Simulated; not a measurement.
**SnClF: comparing deformations**

Method: DFT PBEsol, scalar-relativistic, plane waves, PAW. The runs took a 420 eV cutoff, a Γ-centred 8×8×4 mesh and Gaussian smearing (0.05 eV). No spin polarisation. Energies are free energies at this smearing, counted from the undisturbed cell; pressure is positive in compression.

Zero of the scan (relaxed at this level; it needn't be the usual structure):

```
Sn Cl F
1.0
     3.97126    0.00000    0.00000
     0.00000    3.97126    0.00000
     0.00000    0.00000    7.24200
Sn Cl F
2 2 2
Direct
  0.00000 0.50000 0.79594
  0.50000 0.00000 0.20406
  0.50000 0.00000 0.65124
  0.00000 0.50000 0.34876
  0.50000 0.50000 0.00000
  0.00000 0.00000 0.00000
```

The cell is strained by ε times a Voigt pattern (xx, yy, zz, yz, xz, xy; engineering shear) with fractional coordinates fixed. τ = (1/V0) dE/dε comes from the stress tensor. Of each scan, only the three points used here are listed.

```
           pattern        ε  τ (GPa)
(0, 0, 0, 0, 1, 0)  -0.0100   -0.258
(0, 0, 0, 0, 1, 0)   0.0000    0.000
(0, 0, 0, 0, 1, 0)   0.0100    0.258
(0, 0, 1, 0, 0, 0)  -0.0200    -1.69
(0, 0, 1, 0, 0, 0)   0.0000     0.01
(0, 0, 1, 0, 0, 0)   0.0100     0.80
```

Which constants do the scans give, and which deformation costs least for the same size of strain tensor?

The slope dτ/dε at zero (parabola through three points) is pᵀCp: (0, 0, 0, 0, 1, 0) gives C55 = 25.8 GPa; (0, 0, 1, 0, 0, 0) gives C33 = 81 GPa. The size of the strain tensor, ε:ε, is ε² times 0.5, 1.0. Per unit of it the stiffnesses are 51.7, 81 GPa, so (0, 0, 0, 0, 1, 0) is the softest of these: at ε:ε = (1 %)² the quadratic term costs 0.31 meV/atom against 0.48 for the stiffest. These are clamped-ion values.

Forces appear on the atoms along this scan, and letting them relax would lower the energy and soften the response.

Cost: 13 runs of about 5.8 core-minutes in all, on Intel Xeon Processor @ 2.50GHz (Skylake/Cascade Lake) (shared hosts).